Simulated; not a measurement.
Set up this calculation, as the native input.

| Property | Result |
| --- | --- |
| Task | band structure |
| Functional | HISS |
| Potentials or basis | built-in PAW |
| Cutoff | 420 eV (not typed: the program's choice for these potentials) |
| k mesh | 6 × 6 × 6 |
| Occupations | fermi-dirac, width 0.05 eV |
| Spin | no spin polarisation |
| Path | [["G", "X", "W", "K", "G", "L", "U", "W", "L", "K"], ["U", "X"]] |
| Points for each segment of the path | 4 |

SiC (Moissanite 3C):

```
Si C
1.0
     0.00000    2.17900    2.17900
     2.17900    0.00000    2.17900
     2.17900    2.17900    0.00000
Si C
1 1
Direct
  0.00000 0.00000 0.00000
  0.75000 0.75000 0.75000
```

One way to write it, as run:

input.yaml

```yaml
crystal:
  lattice:
    - [0.0, 2.179, 2.179]
    - [2.179, 0.0, 2.179]
    - [2.179, 2.179, 0.0]
  atoms:
    - { symbol: Si, position: [0.0, 0.0, 0.0] }
    - { symbol: C, position: [0.75, 0.75, 0.75] }
hamiltonian:
  xc: hiss
  pseudopotentials: { kind: paw }
kpoints:
  mp_grid: { grid: [6, 6, 6] }
  band_path:
    path:
      - [[0.0, 0.0, 0.0], [0.5, 0.0, 0.5], [0.5, 0.25, 0.75], [0.375, 0.375, 0.75], [0.0, 0.0, 0.0], [0.5, 0.5, 0.5], [0.625, 0.25, 0.625], [0.5, 0.25, 0.75], [0.5, 0.5, 0.5], [0.375, 0.375, 0.75]]
      - [[0.625, 0.25, 0.625], [0.5, 0.0, 0.5]]
    npoints: 4
scf:
  occupations: { method: fermi_dirac, width: 0.05 }
  exx: { singularity: none }
  n_extra_bands: 6
output:
  forces: true
  stress: true
  eigenvalues: true
  fatbands: false
```

Potentials or basis: built-in PAW.

Run with:

```console
$ dft run input.yaml --threads 2 --pin off --max-ram 5632MiB --backend cpu --events-out ev --progress --plain --runs-dir out
```

It gave:

```json
{
 "Pressure": "-4.8 GPa",
 "Band gap on the k mesh": "2.75 eV, indirect (least direct gap 6.45 eV)",
 "Band gap along the path": "2.75 eV, indirect (least direct gap 6.45 eV)"
}
```

Caveat: the PAW data sets come from PBE, with cores solved anew for the run's functional, which leaves a small shift of forces and pressure; the thresholds are loose for stress.

It took 41 s on 2 threads of Intel(R) Xeon(R) 6975P-C (Granite Rapids) (shared host), peak memory 0.71 GiB.
